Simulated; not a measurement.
AlCuS2, a database entry at a rescaled volume

```xyz
8
Lattice="-2.6907 2.6907 5.2780 2.6907 -2.6907 5.2780 2.6907 2.6907 -5.2780" Properties=species:S:1:pos:R:3 pbc="T T T"
S     1.4530    1.3453    1.3195
S     1.3453    3.9283   -1.3195
S     1.2377    1.3453    6.5975
S     1.3453   -1.2377    3.9585
Al    0.0000    0.0000    5.2780
Al    2.6907    0.0000    2.6390
Cu    0.0000    0.0000    0.0000
Cu    0.0000    2.6907    2.6390
```

Level: r2SCAN, collinear spin; 500 eV; 5×5×5 Γ-centred mesh; fermi-dirac occupations (width 0.1 eV); the program, fixed geometry.

The state carries no moments; the state need not be the lowest.

**Question.** What does the stress say?

**Answer.** The pressure is -2.2 GPa (compression positive), so with the atoms held at these fractions the cell would first shrink.

**Question.** Which orbitals make up the band edges?

**Answer.** Within 0.7 eV of the edges, the states project mainly on Cu d (71 %) and S p (24 %) below the gap and on Al p (42 %) and S s (16 %) above it.

**Question.** Is there a gap, and of what kind?

**Answer.** The gap is 2.22 eV, direct at the points sampled.

**Question.** Is it stable against the elements?

**Answer.** -0.95 eV an atom against the elements' usual phases (free molecules for gases, crystals otherwise, with no correction for O₂ or N₂), so it is bound against them; other compounds may still compete. Relaxing would lower it.

Origin: a database entry at a rescaled volume. Caveats: the input typed no starting moments.

Time and hardware: the run behind this (8 atoms in its input) needed 4 min of wall time on one thread (processor not recorded). The program was a development build.
